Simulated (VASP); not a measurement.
Here is a VASP 6.6.1 calculation.

Contents of INCAR:

```
ALGO = Normal ; EDIFF = 1E-6
EDIFFG = -0.01 ; ENCUT = 520
GGA = PE ; IBRION = 2
ISIF = 3 ; ISMEAR = 0
KPAR = 4 ; LASPH = T
LCHARG = F ; LREAL = F
LWAVE = F ; NELM = 120
NSW = 90 ; PREC = Accurate
SIGMA = 0.03
```

File KPOINTS:

```
k-points
0
Gamma
  8 8 4
```

The input POSCAR:

```
TaAlO4
1.0
    6.0675001100     -1.8880000100      0.0000000000
    6.0675001100      1.8880000100      0.0000000000
   -1.9650000300      0.0000000000      6.1423401800
Ta Al O
2 2 8
Direct
    0.1054999900      0.1054999900      0.2327000000
    0.8945000100      0.8945000100      0.7673000000
    0.1995999900      0.1995999900      0.8176000000
    0.8004000100      0.8004000100      0.1824000000
    0.1410000000      0.1410000000      0.5260000200
    0.8590000000      0.8590000000      0.4739999800
    0.2619999900      0.2619999900      0.1399999900
    0.7380000100      0.7380000100      0.8600000100
    0.0579999900      0.0579999900      0.8659999900
    0.9420000100      0.9420000100      0.1340000100
    0.6399999800      0.6399999800      0.2000000000
    0.3600000200      0.3600000200      0.8000000000
```

Potentials or basis: VASP PAW PBE potentials, release 64 (Ta_pv, Al, O).

Run with:

```bash
$ cat potpaw_PBE.64/Ta_pv/POTCAR potpaw_PBE.64/Al/POTCAR potpaw_PBE.64/O/POTCAR > POTCAR
$ mpirun -np 4 vasp_std > vasp.out
```

(1) Predict the band gap on the k mesh.

(2) Predict the space group after relaxing (to 0.05 Å).

(3) Predict the relaxed volume.

Answers

(1) 4.09 eV, indirect (least direct gap 4.41 eV).

(2) C2/m (No. 12).

(3) 12.09 Å³/atom.

Caveat: spin-orbit coupling is left out, which moves the levels of the heavy elements.

The PBE cell relaxation behind this (12 atoms in its input) took 21 min of wall time on 4 MPI ranks of Intel Xeon Platinum 8259CL (Skylake/Cascade Lake). The host was shared, so the time is rough.
